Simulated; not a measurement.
## LiTi₃NbP₆O₂₄: field gradients at two levels of theory

Cell: a Materials Project structure (computed, not necessarily an observed phase), atoms as given.

Space group R3:H (No. 146); a = 8.6687, c = 21.9806 Å, γ = 120.00°.

```csv
site,Wyckoff,site symmetry,x,y,z
Li,3a,3.,0.0000,0.0000,0.0054
Ti2,3a,3.,0.0000,0.0000,0.1452
Ti3,3a,3.,0.0000,0.0000,0.3603
Ti4,3a,3.,0.0000,0.0000,0.6403
Nb,3a,3.,0.0000,0.0000,0.8562
P6,9b,1,0.6206,0.6633,0.4140
P9,9b,1,0.6700,0.0525,0.5849
O12,9b,1,0.8310,0.0266,0.3077
O14,9b,1,0.6406,0.4966,0.4201
O16,9b,1,0.8047,0.8313,0.4093
O17,9b,1,0.5308,0.6863,0.4726
O21,9b,1,0.6880,0.1595,0.5265
O22,9b,1,0.5013,0.8617,0.5795
O27,9b,1,0.8333,0.0298,0.5906
O32,9b,1,0.8027,0.8304,0.6925
```

One atom of each set is listed; the run and its k-mesh use a cell of 35 atoms with edges of 8.87, 8.87, 8.87 Å.

First run. Level of theory: DFT, PBE, plane waves and PAW, scalar-relativistic, 420 eV cutoff, Γ-centred 3×3×3 k-points, Fermi–Dirac smearing 0.02 eV.

| site | V_zz (10²¹ V/m²) | η |
| --- | --- | --- |
| Li | -0.060 | 0.00 |
| Ti3 | 0.90 | 0.00 |
| Ti4 | 0.88 | 0.00 |
| Nb | 0.083 | 0.00 |
| P6 | 2.23 | 0.22 |
| P9 | 1.77 | 0.71 |
| O12 | 9.91 | 0.07 |
| O14 | 9.76 | 0.34 |
| O16 | 9.60 | 0.11 |
| O17 | 9.52 | 0.01 |
| O21 | 9.87 | 0.01 |
| O22 | 9.50 | 0.25 |
| O27 | 9.58 | 0.06 |
| O32 | 9.92 | 0.09 |

Second run. The same atoms and settings, except that the functional is r2SCAN and the cutoff is 500 eV.

Problem. What does the second run give?

Solution. 

```
site    V_zz     η  change of V_zz
  Li  -0.049  0.00           +0.01
 Ti3    0.85  0.00           -0.05
 Ti4    0.82  0.00           -0.06
  Nb  -0.023  0.00           -0.11
  P6    2.32  0.23           +0.09
  P9    1.87  0.71           +0.10
 O12   10.09  0.07           +0.18
 O14    9.97  0.35           +0.21
 O16    9.86  0.11           +0.26
 O17    9.73  0.01           +0.21
 O21   10.10  0.02           +0.23
 O22    9.71  0.25           +0.21
 O27    9.84  0.07           +0.26
 O32   10.11  0.09           +0.19
```

The largest change of V_zz is on O16, from 9.60 to 9.86. In per cent, |V_zz| changes by -6 on Ti, +4 to +5 on P, +2 to +3 on O (all sites that start above 0.5). V_zz changes sign on Nb (same axis). The table leaves out 1 of the 15 sites, with |V_zz| up to 0.29; their tensors move by 0.02 at most along any direction. The statements above cover all sites.

Without spin–orbit coupling (the program notes it for Nb) the gradients can shift by some per cent, and by up to a factor of two, as the program warns.
For the first run: The largest force is 0.6 eV/Å, so the atoms aren't at the calculated equilibrium and relaxing them would move these values. With these PAW files V_zz is typically within 2 to 3 % of all-electron values, but misses above 10 % occur on Li.
For the second run: At this cell the r2SCAN pressure is -5 GPa, so with r2SCAN the cell would shrink if it were relaxed. The entry's cell may itself be off. The largest force is 0.5 eV/Å, so the atoms aren't at the calculated equilibrium and relaxing them would move these values.

Cost: of two timed runs behind this (inputs of 35 atoms), the shorter took 91 s of wall time and the longer 3.1 min, on one thread of Arm Neoverse V2. Launch command: `dft run input.yaml --threads 1 --pin off --max-ram 2560MiB --backend cpu --events-out ev --progress --plain --runs-dir out`. The hosts were shared, so the times are rough. The program was a development build.
